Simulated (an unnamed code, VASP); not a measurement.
Given: the input of a run of VASP 6.6.1 on Ba2TiO4.

INCAR

```
SYSTEM = Ba2TiO4
ALGO = Normal
EDIFF = 1E-6
ENCUT = 500
GGA = PS
ISIF = 2
ISMEAR = 0
LASPH = .TRUE.
LCHARG = .FALSE.
LREAL = .FALSE.
LWAVE = .FALSE.
NELM = 80
PREC = Accurate
SIGMA = 0.02
```

KPOINTS

```
k-points
0
G
  7 7 3
  0 0 0
```

File POSCAR:

```
Ba2TiO4
3.9821
    0.999988197182      0.000000000000      0.000000000000
    0.000000000000      0.999988197182      0.000000000000
    0.000000000000      0.000000000000      2.206913688757
Ba Ti O
2 1 4
Direct
    0.0000000000      0.0000000000      0.2744290000
    0.0000000000      0.0000000000      0.7255710000
    0.5000000000      0.5000000000      0.5000000000
    0.5000000000      0.0000000000      0.5000000000
    0.5000000000      0.5000000000      0.2733830000
    0.5000000000      0.5000000000      0.7266170000
    0.0000000000      0.5000000000      0.5000000000
```

Potentials or basis: VASP PAW PBE potentials, release 64 (Ba_sv, Ti, O).

Launch:

```bash
$ cat potpaw_PBE.64/Ba_sv/POTCAR potpaw_PBE.64/Ti/POTCAR potpaw_PBE.64/O/POTCAR > POTCAR
$ mpirun -np 1 vasp_std > vasp.out
```

Task: Translate it to the unnamed code. Potentials there: unnamed-code PAW.

Result: As run (the cutoff follows the program's own potentials):

Contents of input.yaml:

```yaml
crystal:
  lattice:
    - [3.982053, 0.0, 0.0]
    - [0.0, 3.982053, 0.0]
    - [0.0, 0.0, 8.788151]
  atoms:
    - { symbol: Ba, position: [0.0, 0.0, 0.274429] }
    - { symbol: Ba, position: [0.0, 0.0, 0.725571] }
    - { symbol: Ti, position: [0.5, 0.5, 0.5] }
    - { symbol: O, position: [0.5, 0.0, 0.5] }
    - { symbol: O, position: [0.5, 0.5, 0.273383] }
    - { symbol: O, position: [0.5, 0.5, 0.726617] }
    - { symbol: O, position: [0.0, 0.5, 0.5] }
hamiltonian:
  xc: pbesol
  pseudopotentials: { kind: paw }
kpoints:
  mp_grid: { grid: [7, 7, 3] }
scf:
  occupations: { method: gaussian, width: 0.02 }
output:
  forces: true
  stress: true
  eigenvalues: true
```

Potentials or basis: unnamed-code PAW.

Run with:

```sh
$ dft run input.yaml --threads 4 --pin off --max-ram 11264MiB --backend cpu --events-out ev --progress --plain --runs-dir out
```

Both were run:

|  | VASP | unnamed code | unnamed code less VASP |
| --- | --- | --- | --- |
| gap on the k mesh at the Fermi level (eV) | 1.74 | 1.89 | +0.148 |
| least direct gap on the mesh (eV) | 1.79 | 1.97 | +0.181 |
| pressure (GPa) | -3.1 | -4.8 | -1.66 |
| largest component of the traceless stress (GPa) | 0.68 | 1.07 | +0.395 |
| rms of the force components (eV/Å) | 0.153 | 0.214 | +0.0611 |

Atom by atom the forces differ by 0.069 eV/Å (rms over components). The functional is the same, so the differences come from potentials, cutoffs and numerics. The two sets of potentials don't hold the same shells in valence.

Caveats: spin-orbit coupling is left out, which moves the levels of the heavy elements; the PAW data sets were made with another functional, which shifts forces and pressure a little (VASP); an odd mesh through Γ misses points on the zone boundary, where band edges often lie (VASP); odd divisions of the mesh miss points on the zone boundary, where band edges often lie, so the gap on the mesh can be too wide (unnamed code); the pressure holds a Pulay correction of +0.4 GPa for the finite cutoff (unnamed code); the PAW data sets come from PBE, with cores solved anew for the run's functional, which leaves a small shift of forces and pressure (unnamed code). A hybrid or GW would open this gap; PBEsol tends to underestimate it.

How long it took:

|  | VASP | unnamed code |
| --- | --- | --- |
| wall time | not given | 5.4 s |
| run on | 1 core | 4 threads |
| processor | AMD EPYC 7R43 (Zen 3) | Intel Xeon at 2.5 GHz (Skylake/Cascade Lake) |
| launch command | `mpirun -np 1 vasp_std > vasp.out` | `dft run input.yaml --threads 4 --pin off --max-ram 11264MiB --backend cpu --events-out ev --progress --plain --runs-dir out` |

Each time is that of a single run on a shared host, so it is rough. A run may also have computed things that aren't shown. The unnamed code was a development build. These times show the scale of the cost.
